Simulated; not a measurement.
Nb₂O₅ (C2/m), zone-centre modes

Method: DFT PBEsol, scalar-relativistic, plane waves, PAW. Cutoff 420 eV, Γ-centred 8×8×8 k-points, Gaussian smearing of 0.05 eV. No spin polarisation.

Zero of the scan (relaxed at this level; it needn't be the usual structure):

```
CELL_PARAMETERS angstrom
6.43409 -1.91020 0.01018
6.43409 1.91020 0.01018
-0.05191 0.00000 3.95799
ATOMIC_POSITIONS crystal
Nb 0.85338 0.85338 0.93762
Nb 0.14662 0.14662 0.06238
O 0.85114 0.85114 0.48675
O 0.14886 0.14886 0.51325
O 0.00000 0.00000 0.00000
O 0.68485 0.68485 0.00376
O 0.31515 0.31515 0.99624
```

Harmonic modes by finite displacements of 0.02 Å, without the LO–TO term.

(1) At this geometry, is the structure stable against these modes?

(2) List the wavenumbers in cm⁻¹.

## Answers

(1) Yes: no mode is imaginary beyond 10 cm⁻¹, and only the three translations lie near zero.

(2) 0, 0, 0, 119, 134, 144, 203, 210, 215, 225, 285, 294, 305, 349, 365, 484, 485, 632, 681, 695, 813.

Cost: 1 run of about 20 core-minutes, on Intel Xeon Processor @ 2.70GHz (shared hosts).